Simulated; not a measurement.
CrI2 (C2/m); U = 1.5 eV on Cr d.

```
Cr I
1.0
     3.93545   -1.97348    0.00000
     3.93545    1.97348    0.00000
    -3.47249    0.00000    7.31390
Cr I
1 2
Cartesian
  0.0000 0.0000 0.0000
  -0.5220 0.0000 5.6810
  4.9204 0.0000 1.6329
```

The source of the geometry is a structure from the Materials Project; atoms and cell stay fixed.

Settings: PBEsol, 6×6×3 k mesh, Fermi–Dirac smearing of 0.02 eV. LAPW is all-electron LAPW. Site moments are integrated in spheres about the atoms. Start moments (μB): Cr1 3. DFT+U (Dudarev's form): U = 1.5 eV on Cr d.

Iteration by iteration:

| iteration | Harris–Foulkes energy less the last (meV) | density residual (eV) | M (μB) | ∫|m| (μB) |
| --- | --- | --- | --- | --- |
| 1 | 177.001 | 9.1e-01 | 4.0000 | 4.1467 |
| 2 | 83.025 | 1.7e-01 | 4.0000 | 4.4198 |
| 3 | 43.947 | 8.1e-02 | 4.0000 | 4.4132 |
| 4 | 25.209 | 1.3e-02 | 4.0000 | 4.4084 |
| 5 | 16.846 | 3.4e-03 | 4.0000 | 4.4227 |
| 6 | 8.334 | 1.7e-04 | 4.0000 | 4.4207 |
| 7 | 4.299 | 2.9e-04 | 4.0000 | 4.4137 |
| 8 | 2.178 | 5.0e-05 | 4.0000 | 4.4143 |
| 9 | 1.160 | 3.3e-05 | 4.0000 | 4.4096 |
| 10 | 0.611 | 2.6e-06 | 4.0000 | 4.4089 |
| 11 | 0.329 | 1.4e-06 | 4.0000 | 4.4068 |
| 12 | 0.178 | 1.8e-06 | 4.0000 | 4.4054 |
| 13 | 0.098 | 1.3e-06 | 4.0000 | 4.4043 |
| 14 | 0.001 | 9.7e-07 | 4.0000 | 4.4002 |
| 15 | -0.003 | 5.2e-06 | 4.0000 | 4.4000 |
| 16 | 0.000 | 5.1e-09 | 4.0000 | 4.3995 |

Site moments (μB): Cr1 3.82, I2 -0.06, I3 -0.06. Cell moment 4.00 μB.

Spin–orbit coupling is left out although heavy atoms are present. In at least one run the program's final test of stability wasn't made or came to no verdict. None of this fixes the real material's magnetic order: only patterns that fit the cell were computed, without spin fluctuations and on one mesh and smearing, with a functional that can overstate moments.

Cost: the run behind this (3 atoms in its input) needed 48 s on 2 threads of Arm Neoverse V2, with a peak memory of 0.68 GiB. Launch command: `dft run input.yaml --threads 2 --pin off --max-ram 6144MiB --backend cpu --events-out ev --progress --plain --runs-dir out`. The host was shared, and the program was a development build.
